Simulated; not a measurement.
Crystal: SrNbO3.

```
Nb Sr O
1.0
     4.06969    0.00000    0.00000
     0.00000    4.06969    0.00000
     0.00000    0.00000    4.06969
Nb Sr O
1 1 3
Direct
  0.00000 0.00000 0.00000
  0.50000 0.50000 0.50000
  0.50000 0.00000 0.00000
  0.00000 0.00000 0.50000
  0.00000 0.50000 0.00000
```

The cell comes from a database or a generator and needn't be the stable form of this composition.

Base run:

```yaml
Program: an electronic-structure code
Functional: PBEsol
Potentials_or_basis: built-in PAW
Cutoff: "420 eV (not typed: the program's choice for these potentials)"
k_mesh: 7 × 7 × 7
Occupations: fermi-dirac, width 0.05 eV
Spin: no spin polarisation
Hubbard_terms: Nb d U = 8 eV
```

Its results: band gap on the k mesh none (metal or under the smearing width); pressure -4.4 GPa.

Problem. After a change of settings the same cell gave: band gap on the k mesh none (metal or under the smearing width); pressure -5.1 GPa. Which change was it?
A. hubbard terms from Nb d U = 8 eV to Nb d U = 1 eV
B. hubbard terms from Nb d U = 8 eV to Nb d U = 6 eV
C. hubbard terms from Nb d U = 8 eV to none; hubbard projectors from ortho-atomic (the default) to none

Solution. B.

Caveats: an odd number of electrons without spin polarisation forces a metal; a magnetic or distorted state may lie lower; U without spin polarisation on a metal has little footing; the PAW data sets come from PBE, with cores solved anew for the run's functional, which leaves a small shift of forces and pressure.

Timing: 8 timed runs behind this (inputs of 5 atoms) took 7.7 to 14 s of wall time each (median 12 s), on 2 threads of Intel Xeon at 2.5 GHz (Skylake/Cascade Lake). Launch command: `dft run input.yaml --threads 2 --pin off --max-ram 5632MiB --backend cpu --events-out ev --progress --plain --runs-dir out`. The hosts were shared with other jobs. The program was a development build.
